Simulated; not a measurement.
A run of the program is set up as follows.

input

```
crystal:
  lattice:
    - [4.244, 0.0, 0.0]
    - [-2.122, 3.6754118137, 0.0]
    - [0.0, 0.0, 6.859]
  atoms:
    - { symbol: I, position: [0.6666666667, 0.3333333333, 0.7508] }
    - { symbol: I, position: [0.3333333333, 0.6666666667, 0.2492] }
    - { symbol: Cd, position: [0.0, 0.0, 0.0] }
hamiltonian:
  xc: hse06
  pseudopotentials: { kind: paw }
kpoints:
  mp_grid: { grid: [6, 6, 4] }
  band_path:
    path:
      - [[0.0, 0.0, 0.0], [0.5, 0.0, 0.0], [0.3333333333, 0.3333333333, 0.0], [0.0, 0.0, 0.0], [0.0, 0.0, 0.5], [0.5, 0.0, 0.5], [0.3333333333, 0.3333333333, 0.5], [0.0, 0.0, 0.5]]
      - [[0.5, 0.0, 0.5], [0.5, 0.0, 0.0]]
      - [[0.3333333333, 0.3333333333, 0.0], [0.3333333333, 0.3333333333, 0.5]]
    npoints: 4
scf:
  occupations: { method: fermi_dirac, width: 0.05 }
  n_extra_bands: 7
output:
  forces: true
  stress: true
  eigenvalues: true
  fatbands: false
```

Question: Predict the largest force.

Answer: 0.025 eV/Å.

Question: Predict the band gap on the k mesh.

Answer: 3.36 eV, indirect (least direct gap 3.66 eV).

Forces in eV/Å, atoms in the order of the input:
```
I    0.000  0.000  0.025
I    0.000  0.000 -0.025
Cd   0.000  0.000  0.000
```

Caveat: spin-orbit coupling is left out, which moves the levels of the heavy elements; the PAW data sets come from PBE, with cores solved anew for the run's functional, which leaves a small shift of forces and pressure.

A run of the HSE06 band structure behind this (3 atoms in its input) took 94 s of wall time on one NVIDIA H100 GPU, with 2 threads of AMD EPYC 7R13 (Zen 3). The host was shared, so the time is rough. The program was a development build.
